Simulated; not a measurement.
input.yaml

```yaml
crystal:
  lattice:
    - [3.6473200715, 0.0, 0.0]
    - [-1.8236600358, 3.1586718377, 0.0]
    - [0.0, 0.0, 4.6836028689]
  atoms:
    - { symbol: Al, position: [0.33333333, 0.66666667, 0.75] }
    - { symbol: Al, position: [0.66666667, 0.33333333, 0.25] }
    - { symbol: As, position: [0.33333333, 0.66666667, 0.25] }
    - { symbol: As, position: [0.66666667, 0.33333333, 0.75] }
basis:
  ecutwfc: 420
kpoints:
  mp_grid: { grid: [15, 15, 10] }
hamiltonian:
  xc: pbe
scf:
  occupations: { method: gaussian, width: 0.1 }
output:
  forces: true
  stress: true
  eigenvalues: true
```

It can be run as
```bash
dft run input.yaml --threads 1 --pin off --backend cpu --events-out ev --progress --plain --runs-dir out  # memory cap (--max-ram) not shown
```

The calculation used an electronic-structure code, DFT PBE, scalar-relativistic, plane waves, PAW.

Abridged output (iterations and final results):

```
SCF iter   1: F=—  HF=-10781.177425 eV  |F-HF|=—  |Δ(HF+E_count)|=         —  Δρ=5.24e-3  dr2=1.44e-2  ethr=1.77e-3  ⟨swp⟩=6.4  Hψ=17910  notcnv=0
SCF iter   2: F=—  HF=-10781.173605 eV  |F-HF|=—  |Δ(HF+E_count)|=   3.82e-3  Δρ=3.03e-3  dr2=4.37e-3  ethr=3.99e-5  ⟨swp⟩=2.2  Hψ=7736  notcnv=0
SCF iter   3: F=—  HF=-10781.173031 eV  |F-HF|=—  |Δ(HF+E_count)|=   5.74e-4  Δρ=1.03e-3  dr2=7.29e-4  ethr=1.22e-5  ⟨swp⟩=2.1  Hψ=5361  notcnv=0
SCF iter   4: F=—  HF=-10781.172583 eV  |F-HF|=—  |Δ(HF+E_count)|=   4.48e-4  Δρ=3.91e-4  dr2=5.49e-5  ethr=2.03e-6  ⟨swp⟩=2.0  Hψ=6478  notcnv=0
SCF iter   5: F=—  HF=-10781.172250 eV  |F-HF|=—  |Δ(HF+E_count)|=   3.33e-4  Δρ=8.85e-5  dr2=3.06e-6  ethr=1.53e-7  ⟨swp⟩=2.0  Hψ=6481  notcnv=0
SCF iter   6: F=—  HF=-10781.172245 eV  |F-HF|=—  |Δ(HF+E_count)|=   5.58e-6  Δρ=3.53e-5  dr2=5.62e-7  ethr=8.50e-9  ⟨swp⟩=2.0  Hψ=6479  notcnv=0
SCF iter   7: F=-10781.172245 eV  HF=-10781.172245 eV  |F-HF|=1.67e-8  |Δ(HF+E_count)|=   2.59e-7  Δρ=9.70e-6  dr2=3.79e-8  ethr=2.78e-10  ⟨swp⟩=3.1  Hψ=15014  notcnv=0
SCF 1 converged in 7 iterations: F = -10781.172245 eV  dr2 = 3.79e-8
SCF converged after 7 iterations
Free energy (F): -10781.172245 eV
Harris-Foulkes:  -10781.172245 eV  (|F-HF|=1.67e-8)
Internal energy: -10781.168294 eV  (E = F + TS)
E sigma→0 (E₀):  -10781.170270 eV
Entropy (-TS):   -0.003951 eV (-0.988 meV/atom)
Fermi energy:    14.315428 eV
--- Per-component energies (eV) ---
  E_band       = -301.122961
  E_kinetic    = 292.407576
  E_local      = -3382.956004  (includes V_loc(G=0)·N_el)
  E_nonlocal   = -1318.096683
  E_hartree    = 1942.370706
  E_xc         = -254.807816
  E_vxc        = -238.408882  (∫ρ·V_xc dr)
  E_paw        = -4604.105942  (= ΣΔE_a)
  E_vpaw       = 461.184074  (= ΣTr[D̂ρ^β])
  E_aug_tail   = 0.000008  (compensation charges beyond the density's cutoff)
  E_ewald      = -3455.980139
  E_smearing   = -0.003951  (= −TS)
--- Forces (eV/Å), atoms counted from 1 ---
  atom   1  Al     0.00000000     0.00000000     0.00000000
  atom   2  Al     0.00000000     0.00000000     0.00000000
  atom   3  As     0.00000000     0.00000000     0.00000000
  atom   4  As     0.00000000     0.00000000     0.00000000
--- Stress (GPa, compression-positive) ---
       99.254548       0.000000       0.000000
        0.000000      99.254548       0.000000
        0.000000       0.000000      87.779669
  P = ⅓ Tr σ = 95.4296 GPa (954.296 kbar)
--- Band table (eV; the first three rows and the last of 162) ---
  k-point 0: bands = ["-21.1059", "-21.0963", "-21.0920", "-21.0920", "-21.0919", "-21.0919", "-21.0639", "-21.0639", "-21.0384", "-21.0384", "-2.1345", "2.9202", "5.7641", "10.3645", "10.3645", "13.2560", "13.2560", "14.3405", "15.7285", "17.2729", "17.2729", "19.1695"]
  k-point 1: bands = ["-21.1055", "-21.0964", "-21.0922", "-21.0922", "-21.0922", "-21.0922", "-21.0629", "-21.0629", "-21.0388", "-21.0388", "-2.0699", "2.5237", "6.2495", "10.4182", "10.4182", "13.1741", "13.1741", "14.4276", "15.4478", "17.1271", "17.1271", "19.2155"]
  k-point 2: bands = ["-21.1045", "-21.0968", "-21.0930", "-21.0930", "-21.0926", "-21.0926", "-21.0604", "-21.0604", "-21.0402", "-21.0402", "-1.8767", "1.7339", "7.3019", "10.5777", "10.5777", "12.9287", "12.9287", "14.6906", "14.7156", "16.9223", "16.9223", "19.1632"]
  k-point 161: bands = ["-21.0973", "-21.0973", "-21.0911", "-21.0911", "-21.0911", "-21.0911", "-21.0524", "-21.0524", "-21.0508", "-21.0508", "1.6670", "1.6670", "5.4256", "5.4256", "7.8231", "7.8231", "14.4718", "14.4718", "18.4077", "18.4077", "19.9713", "19.9713"]
```

The run converged.

Cost: the PBE single point behind this (4 atoms in its input) took 25 s of wall time on one thread (processor not recorded). The program was a development build.
